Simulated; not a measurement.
# CdPS3: normal modes, part 2 of 3

The task, for CdPS3: relax the cell and get the zone-centre phonons.

DFT PBEsol, scalar-relativistic, plane waves, PAW.

## 3. The relaxation

input.yaml: that of step 2 with these lines changed.

```diff
@@ -23,3 +23,3 @@
 scf:
-  occupations: { method: gaussian, width: 0.1 }
+  occupations: { method: gaussian, width: 0.02 }
 output:
@@ -28 +28,10 @@
   eigenvalues: true
+  write_density: true
+  write_potential: true
+  elf: true
+  volumetric_format: npy
+relax:
+  adjacent_minimum: "off"
+  f_tol: 0.005
+  max_steps: 80
+  cell: { stress_tol: 0.05 }
```

Run with:

```sh
$ dft run input.yaml --threads 2 --pin off --max-ram 5120MiB --backend cpu --events-out ev --progress --plain --runs-dir out
```

Log:

```text
Warning: RAYON_NUM_THREADS=2 ignored (pool sized by the plan → 2); use --threads N
Engine: dft, x86_64-unknown-linux-gnu
Pseudopotentials: kind: paw
Pseudopotential: Cd, paw, valence charge 20, recommended cutoff 420 eV (normal), Cd.paw
Pseudopotential: P, paw, valence charge 5, recommended cutoff 420 eV (normal), P.paw
Pseudopotential: S, paw, valence charge 6, recommended cutoff 420 eV (normal), S.paw
Functional definition: PBEsol
  exchange = pbesol_x
  correlation = pbesol_c
Crystal: 10 atoms, lattice volume = 228.044 Å³
Basis set: ecut = 420 eV, 4517 PW (Γ), exchange–correlation on 108×108×108 points (8 copies of the dense FFT grid, shifted against one another)
Bands: 53, of which v1, the nominal top of the filled ones, is band 43 counted from 1 (42 counted from 0)
Symmetry: 6 space group operations
Space group: R-3 (ITA 148), of the structure as read, at distance tolerance 6.1e-5 Å
k-points: 40 of 216
Non-local potential: Cd, projectors of the file, l = 0: 3, l = 1: 2, l = 2: 2, l = 3: 1
Non-local potential: P, projectors of the file, l = 0: 2, l = 1: 2, l = 2: 2
Non-local potential: S, projectors of the file, l = 0: 2, l = 1: 2, l = 2: 2
PAW form: soft (Blöchl's): semilocal exchange-correlation on the pseudo side does not see the compensation charge
PAW frozen core: Cd, regenerated for the run's functional, and the local potential with it (the file was generated under x = pbe(κ = 0.804, μ = 0.2195149727645171), c = pbe(β = 0.06672455060314922))
PAW frozen core: P, regenerated for the run's functional, and the local potential with it (the file was generated under x = pbe(κ = 0.804, μ = 0.2195149727645171), c = pbe(β = 0.06672455060314922))
PAW frozen core: S, regenerated for the run's functional, and the local potential with it (the file was generated under x = pbe(κ = 0.804, μ = 0.2195149727645171), c = pbe(β = 0.06672455060314922))
PAW one-centre angular grid: Cd, 590 points (default); XC on 64 Gauss nodes
PAW one-centre angular grid: P, 110 points (default); XC on 64 Gauss nodes
PAW one-centre angular grid: S, 110 points (default); XC on 64 Gauss nodes
Initial density: superposition of atomic densities (neutral atoms: chi_scale 0, normalization atom), corrected by the library's trained network
Initial wavefunctions: pseudopotential atomic-orbital guess
Functional: x = pbesol(κ = 0.804, μ = 0.12345679012345678), c = pbesol(β = 0.046)
SCF iter   1: F=—  HF=-23161.846445 eV  |F-HF|=—  |Δ(HF+E_count)|=         —  Δρ=4.23e-3  dr2=5.51e-2  ethr=1.77e-3  ⟨swp⟩=9.0  Hψ=10144  notcnv=0  defer=4
preconditioner: auto → Resta (q_TF=auto, 2.319 Å⁻¹)  ε∞=5.0  [insulator: Δε(μ)=1.628 eV  Ē_g=10.288 eV  σ=0.020 eV  W_gap=1.00  n_scr=46 (ndim 8)  ℏωp=20.6 eV  f_vac=0.070  D(μ)=0.00/eV (n_scr^D=0)  ε∞_Penn≈5.0]
SCF iter   2: F=—  HF=-23161.832134 eV  |F-HF|=—  |Δ(HF+E_count)|=   1.43e-2  Δρ=1.83e-3  dr2=1.04e-2  ethr=6.41e-5  ⟨swp⟩=2.6  Hψ=4211  notcnv=0  defer=113
SCF iter   3: F=—  HF=-23161.830677 eV  |F-HF|=—  |Δ(HF+E_count)|=   1.46e-3  Δρ=4.47e-4  dr2=7.77e-4  ethr=1.21e-5  ⟨swp⟩=2.0  Hψ=3033  notcnv=0  defer=113
SCF iter   4: F=—  HF=-23161.830700 eV  |F-HF|=—  |Δ(HF+E_count)|=   2.32e-5  Δρ=1.88e-4  dr2=9.43e-5  ethr=9.04e-7  ⟨swp⟩=2.5  Hψ=3606  notcnv=0  defer=113
SCF iter   5: F=—  HF=-23161.830916 eV  |F-HF|=—  |Δ(HF+E_count)|=   2.16e-4  Δρ=5.45e-5  dr2=7.39e-6  ethr=1.10e-7  ⟨swp⟩=2.0  Hψ=3171  notcnv=0  defer=113
SCF iter   6: F=—  HF=-23161.830926 eV  |F-HF|=—  |Δ(HF+E_count)|=   9.88e-6  Δρ=2.24e-5  dr2=1.15e-6  ethr=8.59e-9  ⟨swp⟩=2.6  Hψ=3983  notcnv=0  defer=113
SCF iter   7: F=—  HF=-23161.830927 eV  |F-HF|=—  |Δ(HF+E_count)|=   8.37e-7  Δρ=6.01e-6  dr2=1.19e-7  ethr=1.33e-9  ⟨swp⟩=2.0  Hψ=3647  notcnv=0  defer=113
SCF iter   8: F=-23161.830927 eV  HF=-23161.830927 eV  |F-HF|=9.09e-9  |Δ(HF+E_count)|=   1.69e-7  Δρ=1.59e-6  dr2=1.36e-8  ethr=1.16e-10  ⟨swp⟩=17.5  Hψ=16639  notcnv=0
SCF 1 converged in 8 iterations: F = -23161.830927 eV  dr2 = 1.36e-8
relax step   1: F+E_penalty+E_count = -23161.83092730 eV  Δ(F+E_penalty+E_count) = +0.000e0 eV  max|allowed force component| = 3.133e-1 eV/Å  Δτ_max = 0.0000 Å  P = -0.532 GPa  Ω = 228.044 Å³  (8 SCF iters, dr2 threshold 1.00e-7 eV, accepted)
Crystal: 10 atoms, lattice volume = 217.051 Å³
Basis set: ecut = 420 eV, 4229 PW (Γ), exchange–correlation on 108×108×108 points (8 copies of the dense FFT grid, shifted against one another)
Initial density: handed on by an earlier stage of this run
Initial wavefunctions: those handed on with the density
iter 1 solved again at ethr=6.88e-5 eV; its pass at ethr=3.10e-3 eV (dr2=5.91e-2 eV) is discarded
SCF iter   1: F=—  HF=-23161.858730 eV  |F-HF|=—  |Δ(HF+E_count)|=         —  Δρ=4.51e-3  dr2=5.92e-2  ethr=6.88e-5  ⟨swp⟩=3.0  Hψ=11601  notcnv=0
preconditioner: auto → Resta (q_TF=auto, 2.338 Å⁻¹)  ε∞=5.1  [insulator: Δε(μ)=1.897 eV  Ē_g=10.390 eV  σ=0.020 eV  W_gap=1.00  n_scr=46 (ndim 8)  ℏωp=21.1 eV  f_vac=0.043  D(μ)=0.00/eV (n_scr^D=0)  ε∞_Penn≈5.1]
SCF iter   2: F=—  HF=-23161.846466 eV  |F-HF|=—  |Δ(HF+E_count)|=   1.23e-2  Δρ=2.34e-3  dr2=1.41e-2  ethr=6.88e-5  ⟨swp⟩=3.2  Hψ=3036  notcnv=0
SCF iter   3: F=—  HF=-23161.844096 eV  |F-HF|=—  |Δ(HF+E_count)|=   2.37e-3  Δρ=4.78e-4  dr2=6.42e-4  ethr=1.64e-5  ⟨swp⟩=3.0  Hψ=3317  notcnv=0
SCF iter   4: F=—  HF=-23161.844396 eV  |F-HF|=—  |Δ(HF+E_count)|=   3.00e-4  Δρ=1.59e-4  dr2=1.55e-4  ethr=7.47e-7  ⟨swp⟩=2.0  Hψ=3517  notcnv=0
SCF iter   5: F=—  HF=-23161.844383 eV  |F-HF|=—  |Δ(HF+E_count)|=   1.27e-5  Δρ=6.81e-5  dr2=1.75e-5  ethr=1.81e-7  ⟨swp⟩=2.0  Hψ=2653  notcnv=0
SCF iter   6: F=—  HF=-23161.844390 eV  |F-HF|=—  |Δ(HF+E_count)|=   6.23e-6  Δρ=3.61e-5  dr2=3.82e-6  ethr=2.04e-8  ⟨swp⟩=2.9  Hψ=4666  notcnv=0
SCF iter   7: F=-23161.844390 eV  HF=-23161.844390 eV  |F-HF|=3.15e-9  |Δ(HF+E_count)|=   2.36e-8  Δρ=1.08e-5  dr2=3.01e-7  ethr=1.16e-9  ⟨swp⟩=14.2  Hψ=21036  notcnv=0
SCF 2 converged in 7 iterations: F = -23161.844390 eV  dr2 = 3.01e-7
relax step   2: F+E_penalty+E_count = -23161.84438974 eV  Δ(F+E_penalty+E_count) = -1.346e-2 eV  max|allowed force component| = 1.579e-1 eV/Å  Δτ_max = 0.0579 Å  P = +0.954 GPa  Ω = 217.051 Å³  energy of the carried Pulay correction = +1.303e-3 eV  (7 SCF iters, dr2 threshold 1.00e-6 eV, accepted)
Crystal: 10 atoms, lattice volume = 222.908 Å³
Basis set: ecut = 420 eV, 4379 PW (Γ), exchange–correlation on 108×108×108 points (8 copies of the dense FFT grid, shifted against one another)
iter 1 solved again at ethr=1.82e-5 eV; its pass at ethr=3.10e-3 eV (dr2=1.56e-2 eV) is discarded
SCF iter   1: F=—  HF=-23161.876542 eV  |F-HF|=—  |Δ(HF+E_count)|=         —  Δρ=2.26e-3  dr2=1.57e-2  ethr=1.82e-5  ⟨swp⟩=3.8  Hψ=11138  notcnv=0
preconditioner: auto → Resta (q_TF=auto, 2.328 Å⁻¹)  ε∞=5.1  [insulator: Δε(μ)=1.795 eV  Ē_g=10.296 eV  σ=0.020 eV  W_gap=1.00  n_scr=46 (ndim 8)  ℏωp=20.8 eV  f_vac=0.060  D(μ)=0.00/eV (n_scr^D=0)  ε∞_Penn≈5.1]
SCF iter   2: F=—  HF=-23161.873225 eV  |F-HF|=—  |Δ(HF+E_count)|=   3.32e-3  Δρ=1.21e-3  dr2=4.15e-3  ethr=1.82e-5  ⟨swp⟩=2.3  Hψ=2893  notcnv=0  defer=1
SCF iter   3: F=—  HF=-23161.872422 eV  |F-HF|=—  |Δ(HF+E_count)|=   8.03e-4  Δρ=2.53e-4  dr2=1.71e-4  ethr=4.83e-6  ⟨swp⟩=2.3  Hψ=3320  notcnv=0  defer=1
SCF iter   4: F=—  HF=-23161.872598 eV  |F-HF|=—  |Δ(HF+E_count)|=   1.77e-4  Δρ=1.28e-4  dr2=6.44e-5  ethr=1.98e-7  ⟨swp⟩=2.1  Hψ=3703  notcnv=0
SCF iter   5: F=—  HF=-23161.872588 eV  |F-HF|=—  |Δ(HF+E_count)|=   9.99e-6  Δρ=3.48e-5  dr2=3.77e-6  ethr=7.49e-8  ⟨swp⟩=2.1  Hψ=3445  notcnv=0
SCF iter   6: F=-23161.872591 eV  HF=-23161.872591 eV  |F-HF|=4.56e-7  |Δ(HF+E_count)|=   2.19e-6  Δρ=1.12e-5  dr2=4.23e-7  ethr=1.16e-9  ⟨swp⟩=15.2  Hψ=19550  notcnv=0
SCF 3 converged in 6 iterations: F = -23161.872591 eV  dr2 = 4.23e-7
  Residual-converged pass: ⟨swp⟩=1.1  Hψ=2282  notcnv=0  max |occ|·‖R‖ = 7.1e-9 eV (tolerance 1.0e-8 eV)  dr2=4.23e-7  dr2_onsite=1.01e-8  max |Δocc| = 0.0e0
relax step   3: F+E_penalty+E_count = -23161.87259097 eV  Δ(F+E_penalty+E_count) = -2.820e-2 eV  max|allowed force component| = 1.540e-2 eV/Å  Δτ_max = 0.0275 Å  P = +0.019 GPa  Ω = 222.908 Å³  energy of the carried Pulay correction = +6.010e-4 eV  (6 SCF iters, dr2 threshold 1.00e-6 eV, accepted)
[... 9 lines left out ...]
relax step   4: F+E_penalty+E_count = -23161.87270697 eV  Δ(F+E_penalty+E_count) = -1.160e-4 eV  max|allowed force component| = 1.455e-2 eV/Å  Δτ_max = 0.0018 Å  P = +0.005 GPa  Ω = 222.784 Å³  energy of the carried Pulay correction = +6.156e-4 eV  (5 SCF iters, dr2 threshold 1.48e-8 eV, accepted)
[... 9 lines left out ...]
relax step   5: F+E_penalty+E_count = -23161.87286515 eV  Δ(F+E_penalty+E_count) = -1.582e-4 eV  max|allowed force component| = 1.552e-2 eV/Å  Δτ_max = 0.0043 Å  P = -0.002 GPa  Ω = 222.769 Å³  energy of the carried Pulay correction = +6.174e-4 eV  (5 SCF iters, dr2 threshold 1.32e-8 eV, accepted)
[... 11 lines left out ...]
relax step   6: F+E_penalty+E_count = -23161.87369785 eV  Δ(F+E_penalty+E_count) = -8.327e-4 eV  max|allowed force component| = 1.957e-2 eV/Å  Δτ_max = 0.0367 Å  P = -0.017 GPa  Ω = 222.911 Å³  energy of the carried Pulay correction = +6.006e-4 eV  (7 SCF iters, dr2 threshold 1.50e-8 eV, accepted)
[... 12 lines left out ...]
relax step   7: F+E_penalty+E_count = -23161.87391176 eV  Δ(F+E_penalty+E_count) = -2.139e-4 eV  max|allowed force component| = 9.654e-3 eV/Å  Δτ_max = 0.0258 Å  P = -0.049 GPa  Ω = 222.639 Å³  energy of the carried Pulay correction = +6.328e-4 eV  (7 SCF iters, dr2 threshold 2.39e-8 eV, accepted)
[... 10 lines left out ...]
relax step   8: F+E_penalty+E_count = -23161.87400899 eV  Δ(F+E_penalty+E_count) = -9.724e-5 eV  max|allowed force component| = 9.385e-3 eV/Å  Δτ_max = 0.0094 Å  P = +0.010 GPa  Ω = 222.180 Å³  energy of the carried Pulay correction = +6.873e-4 eV  (6 SCF iters, dr2 threshold 2.82e-8 eV, accepted)
[... 10 lines left out ...]
relax step   9: F+E_penalty+E_count = -23161.87410097 eV  Δ(F+E_penalty+E_count) = -9.197e-5 eV  max|allowed force component| = 1.430e-3 eV/Å  Δτ_max = 0.0048 Å  P = +0.002 GPa  Ω = 222.014 Å³  energy of the carried Pulay correction = +7.070e-4 eV  (6 SCF iters, dr2 threshold 5.51e-9 eV, accepted)
Initial wavefunctions: pseudopotential atomic-orbital guess (no wavefunctions were taken with the density)
iter 1 solved again at ethr=1.70e-6 eV; its pass at ethr=3.10e-3 eV (dr2=1.46e-3 eV) is discarded
SCF iter   1: F=—  HF=-23161.873359 eV  |F-HF|=—  |Δ(HF+E_count)|=         —  Δρ=3.43e-5  dr2=4.24e-7  ethr=1.70e-6  ⟨swp⟩=3.8  Hψ=16341  notcnv=0
eigensolver tolerance schedule: the retry pair's looser diagonalisation over-reported the residual by 3436.32 of it (diagonalisation noise at an unbounded share of the residual, at the tolerance the schedule requests for it); recorded, not acted on — ethr = c·dr2/N_el stays at c = 1.0e-1
preconditioner: auto → Resta (q_TF=auto, 2.329 Å⁻¹)  ε∞=5.1  [insulator: Δε(μ)=1.796 eV  Ē_g=10.314 eV  σ=0.020 eV  W_gap=1.00  n_scr=46 (ndim 8)  ℏωp=20.9 eV  f_vac=0.053  D(μ)=0.00/eV (n_scr^D=0)  ε∞_Penn≈5.1]
SCF iter   2: F=—  HF=-23161.873423 eV  |F-HF|=—  |Δ(HF+E_count)|=   6.40e-5  Δρ=1.60e-5  dr2=1.15e-7  ethr=4.93e-10  ⟨swp⟩=3.8  Hψ=5163  notcnv=0
SCF iter   3: F=—  HF=-23161.873424 eV  |F-HF|=—  |Δ(HF+E_count)|=   8.32e-8  Δρ=4.77e-6  dr2=8.49e-9  ethr=1.34e-10  ⟨swp⟩=2.0  Hψ=2778  notcnv=0
SCF iter   4: F=—  HF=-23161.873424 eV  |F-HF|=—  |Δ(HF+E_count)|=   7.22e-9  Δρ=3.54e-7  dr2=2.83e-10  ethr=9.87e-12  ⟨swp⟩=2.0  Hψ=3688  notcnv=0
SCF iter   5: F=-23161.873424 eV  HF=-23161.873424 eV  |F-HF|=1.82e-11  |Δ(HF+E_count)|=  2.11e-10  Δρ=8.56e-8  dr2=3.82e-11  ethr=1.00e-12  ⟨swp⟩=9.7  Hψ=12171  notcnv=0
SCF 10 converged in 5 iterations: F = -23161.873424 eV  dr2 = 3.82e-11
relax step  10: F+E_penalty+E_count = -23161.87342351 eV  Δ(F+E_penalty+E_count) = +6.775e-4 eV  max|allowed force component| = 1.430e-3 eV/Å  Δτ_max = 0.0000 Å  P = +0.000 GPa  Ω = 222.014 Å³  stress off target by 7.04e-4 GPa  SCF on the basis re-selected at this cell (its energy is not comparable with the rows above)  (5 SCF iters)
basis re-selected at this cell: Δ(F+E_penalty+E_count) = +6.775e-4 eV, ΔP = -0.001 GPa vs the last step (what re-selecting the basis moved, of the pressure what is left beyond the Pulay correction that the steps carried, after the strain that the cell walked since its last selection, with what the two solves' SCF thresholds leave and, on support functions, any second-order correction that the steps lacked; it is no measure of the basis error at this ecutwfc). This SCF's stress stands 7.04e-4 GPa from its target on what of the cell is left free (relax.cell.stress_tol is 5.00e-2 GPa) and its largest allowed force component is 1.43e-3 eV/Å (relax.f_tol is 5.00e-3 eV/Å): within both
SCF converged after 5 iterations
Free energy (F): -23161.873424 eV
Harris-Foulkes:  -23161.873424 eV  (|F-HF|=1.82e-11)
Internal energy: -23161.873424 eV  (E = F + TS)
E sigma→0 (E₀):  -23161.873424 eV
Fermi energy:    6.822750 eV
--- Per-component energies (eV) ---
  E_band       = -1086.941456
  E_kinetic    = 1794.532609
  E_local      = -10858.090927  (includes V_loc(G=0)·N_el)
  E_nonlocal   = 314.290658
  E_hartree    = 4938.434254
  E_xc         = -1049.570528
  E_vxc        = -1087.385758  (∫ρ·V_xc dr)
  E_paw        = -12642.558101  (= ΣΔE_a)
  E_vpaw       = -1127.156508  (= ΣTr[D̂ρ^β])
  E_aug_tail   = 0.000041  (compensation charges beyond the density's cutoff)
  E_ewald      = -5660.059236
  E_core_change = 1.147807  (= ΣΔE_core)
  E_smearing   = -0.000000  (= −TS)
  E_closure    = 0.000000  (closes the sum)
  Σ components = -23161.873424   (vs F -23161.873424, Δ=0.00e0)
--- Forces (eV/Å), atoms counted from 1 ---
  atom   1  Cd     0.00000000    -0.00000000     0.00022914
  atom   2  Cd    -0.00000000     0.00000000    -0.00022914
  atom   3  P     -0.00000000    -0.00000000     0.00143004
  atom   4  P      0.00000000     0.00000000    -0.00143004
  atom   5  S      0.00043738     0.00030078     0.00049863
  atom   6  S      0.00004179    -0.00052917     0.00049863
  atom   7  S      0.00047917    -0.00022839    -0.00049863
  atom   8  S     -0.00043738    -0.00030078    -0.00049863
  atom   9  S     -0.00004179     0.00052917    -0.00049863
  atom  10  S     -0.00047917     0.00022839     0.00049863
  max |Σ_I F_I| component: 7.35e-18 eV/Å
--- Stress (GPa, compression-positive) ---
       -0.000022      -0.000000      -0.000000
        0.000000      -0.000022      -0.000000
       -0.000000      -0.000000       0.000704
  P = ⅓ Tr σ = 0.0002 GPa (0.002 kbar)
--- Band table (eV; the first three rows and the last of 40) ---
  k-point 0: bands = ["-95.5216", "-95.5215", "-56.6388", "-56.6388", "-56.6367", "-56.6367", "-56.6078", "-56.6075", "-9.7422", "-8.5820", "-6.6160", "-6.6160", "-6.3603", "-6.3603", "-3.8798", "-1.9731", "-1.9184", "-1.9184", "-1.7757", "-1.7757", "-1.6980", "-1.5797", "-1.5797", "-1.5286", "-1.5286", "-1.5228", "-0.4689", "1.0513", "1.0513", "1.0879", "1.0879", "2.4074", "3.4338", "3.6257", "3.8144", "3.8144", "4.0248", "4.6294", "4.6294", "4.8928", "4.8928", "5.4879", "5.4879", "7.7203", "8.9546", "9.4891", "9.4891", "9.7288", "10.0897", "10.6723", "10.7204", "10.7204", "11.8583"]
  k-point 1: bands = ["-95.5216", "-95.5215", "-56.6388", "-56.6386", "-56.6368", "-56.6367", "-56.6078", "-56.6075", "-9.7075", "-8.5665", "-6.7196", "-6.6185", "-6.4063", "-6.4010", "-3.7474", "-2.2396", "-1.8879", "-1.8781", "-1.7677", "-1.6779", "-1.6642", "-1.6112", "-1.5434", "-1.5251", "-1.5237", "-1.3402", "-0.3746", "0.8791", "0.9531", "1.1539", "1.2438", "2.7308", "3.2433", "3.5703", "3.6901", "3.8452", "4.1096", "4.3092", "4.4868", "4.8388", "4.9764", "5.2344", "5.4907", "8.2561", "9.0840", "9.4294", "9.4869", "9.7186", "9.7983", "10.4493", "10.8462", "10.9017", "11.7910"]
  k-point 2: bands = ["-95.5216", "-95.5215", "-56.6388", "-56.6384", "-56.6371", "-56.6366", "-56.6078", "-56.6076", "-9.6331", "-8.5348", "-6.9137", "-6.6203", "-6.4978", "-6.4856", "-3.4876", "-2.4684", "-1.8156", "-1.7995", "-1.7620", "-1.7339", "-1.6965", "-1.5823", "-1.5534", "-1.5222", "-1.5119", "-0.9229", "-0.1376", "0.7701", "0.7997", "1.2676", "1.5926", "2.4459", "3.0445", "3.2151", "3.6717", "3.8778", "4.0250", "4.2098", "4.4552", "4.6970", "5.0174", "5.3894", "5.4893", "8.8465", "9.0292", "9.0749", "9.3878", "9.4808", "9.8755", "10.0718", "10.9089", "11.1029", "11.5914"]
  k-point 39: bands = ["-95.5216", "-95.5215", "-56.6388", "-56.6388", "-56.6367", "-56.6367", "-56.6078", "-56.6075", "-9.6905", "-8.6758", "-6.6276", "-6.6276", "-6.3481", "-6.3481", "-3.7255", "-2.0764", "-1.9215", "-1.9215", "-1.7747", "-1.7747", "-1.6920", "-1.5818", "-1.5818", "-1.5304", "-1.5304", "-1.5252", "-0.3755", "1.0047", "1.0047", "1.2048", "1.2048", "2.3478", "2.9811", "3.6762", "3.9017", "3.9017", "4.1700", "4.4085", "4.4085", "4.7821", "4.7821", "5.4747", "5.4747", "8.2386", "8.8428", "9.6005", "9.7874", "9.7874", "10.0884", "10.9507", "10.9507", "11.0103", "11.8929"]
--- Relaxed structure (9 steps of the walk, 9 accepted, 1 SCFs on fresh bases) ---
  F+E_penalty+E_count = -23161.87342351 eV   max|allowed force component| = 1.430e-3 eV/Å   (the final SCF, on the basis selected at the relaxed cell)
  cell:  # Å, volume = 222.0136 Å³
    - [3.089434526561323, 1.783685855537284, 6.714766220768454]
    - [-3.089434526561323, 1.783685855537284, 6.714766220768454]
    - [2.6253264817088278e-18, -3.5673717111244265, 6.71476622075521]
  atoms:
    - { symbol: Cd, position: [0.3302161365751645, 0.3302161365751645, 0.33021613657516447] }
    - { symbol: Cd, position: [0.6697838634248354, 0.6697838634248354, 0.6697838634248355] }
    - { symbol: P, position: [0.05554873729675084, 0.05554873729675084, 0.05554873729675084] }
    - { symbol: P, position: [0.9444512627032495, 0.9444512627032495, 0.9444512627032495] }
    - { symbol: S, position: [0.39651855387211754, 0.7638635617277455, 0.09113440100370646] }
    - { symbol: S, position: [0.7638635617277458, 0.09113440100370646, 0.39651855387211776] }
    - { symbol: S, position: [0.9088655989962937, 0.6034814461278826, 0.23613643827225472] }
    - { symbol: S, position: [0.6034814461278826, 0.2361364382722546, 0.9088655989962937] }
    - { symbol: S, position: [0.2361364382722545, 0.9088655989962938, 0.6034814461278826] }
    - { symbol: S, position: [0.09113440100370629, 0.3965185538721175, 0.7638635617277454] }
```

It took 4.3 min on 2 threads of Intel Xeon Platinum 8259CL at 2.50GHz (Skylake/Cascade Lake), shared host; peak memory 0.93 GiB.

Relaxation path:

```csv
step,energy from step 1 (eV/cell),largest force component (eV/Å),pressure (GPa),volume (Å³)
1,0.0000,0.3133,-0.53,228.04
2,-0.0135,0.1579,0.95,217.05
3,-0.0417,0.0154,0.02,222.91
4,-0.0418,0.0145,0.01,222.78
5,-0.0419,0.0155,0.00,222.77
6,-0.0428,0.0196,-0.02,222.91
7,-0.0430,0.0097,-0.05,222.64
8,-0.0431,0.0094,0.01,222.18
9,-0.0432,0.0014,0.00,222.01
10,-0.0425,0.0014,0.00,222.01
```

Step 1 is the start. Step 10 repeats the geometry before it on a plane-wave basis chosen anew for that cell, so its energy need not be comparable with the rows above.

Lengths and angles in the start's conventional setting:

|  | before | after | change |
| --- | --- | --- | --- |
| a (Å) | 6.253 | 6.179 | -1.2 % |
| b (Å) | 6.253 | 6.179 | -1.2 % |
| c (Å) | 20.201 | 20.144 | -0.3 % |
| volume (Å³/atom) | 22.80 | 22.20 | -2.6 % |
| shortest distance (Å) | 2.026 | 2.036 | +0.5 % |
| space group (0.01 Å) | R-3 | R-3 | same |

The run keeps the 6 symmetry operations of the start, so it could not have lowered the symmetry.

The maps below are laid out on this run's own conventional cell (a, b, c = 6.179, 6.179, 20.144 Å).

Density in a lattice plane of the grid's cell (edges 6.18 and 20.14 Å, at 0.000 of the third edge), which holds Cd and P and S.

Values in e/Å³, 12 rows by 6 columns:
```
 0.47  0.97  0.25  0.25  0.04  0.27
 0.01  0.02  0.05  0.03  0.05  0.02
 0.06  0.06  0.04  0.58  0.18  0.37
25.22  0.53  0.08  0.08  0.08  0.52
 0.06  0.43  0.27  0.46  0.04  0.07
 0.01  0.02  0.05  0.03  0.05  0.02
 0.06  0.07  0.04  0.46  0.27  0.43
25.22  0.52  0.08  0.08  0.08  0.53
 0.06  0.37  0.18  0.58  0.04  0.06
 0.01  0.02  0.05  0.03  0.05  0.02
 0.47  0.27  0.04  0.25  0.25  0.97
 0.80  0.16  0.08  0.08  0.08  0.16
```
Columns run along the first of these edges and rows up along the second, over one cell in 6 and 12 even steps from the bottom left corner. Atoms in the plane (fractional): Cd at (0.00, 0.67), Cd at (0.00, 0.33), P at (0.00, 0.94), P at (0.00, 0.06), S at (0.33, 0.58), S at (0.35, 0.25), S at (0.68, 0.08), S at (0.67, 0.42), S at (0.65, 0.75), S at (0.32, 0.92).

ELF in the same plane.

Values, 12 rows by 6 columns:
```
0.25 0.82 0.02 0.63 0.03 0.36
0.01 0.06 0.27 0.03 0.26 0.02
0.07 0.07 0.03 0.81 0.02 0.80
0.90 0.22 0.17 0.08 0.17 0.22
0.05 0.84 0.03 0.78 0.03 0.07
0.00 0.02 0.24 0.03 0.24 0.02
0.05 0.07 0.03 0.78 0.03 0.84
0.90 0.22 0.17 0.08 0.17 0.22
0.07 0.80 0.02 0.81 0.03 0.07
0.01 0.02 0.26 0.03 0.27 0.06
0.25 0.36 0.03 0.63 0.02 0.82
0.94 0.19 0.16 0.08 0.16 0.19
```
Columns run along the first of these edges and rows up along the second, over one cell in 6 and 12 even steps from the bottom left corner. Atoms in the plane (fractional): Cd at (0.00, 0.67), Cd at (0.00, 0.33), P at (0.00, 0.94), P at (0.00, 0.06), S at (0.33, 0.58), S at (0.35, 0.25), S at (0.68, 0.08), S at (0.67, 0.42), S at (0.65, 0.75), S at (0.32, 0.92).

Both are smooth fields of the valence electrons: close to the nuclei they are not physical.

Outside the cores ELF peaks at 0.94 on the P–P line, 1.1 Å from P; 0.93 beside S, off the lines to its neighbours, 0.9 Å from S; 0.91 in the shell around S, 0.8 Å from S.

[end of part 2 of 3]
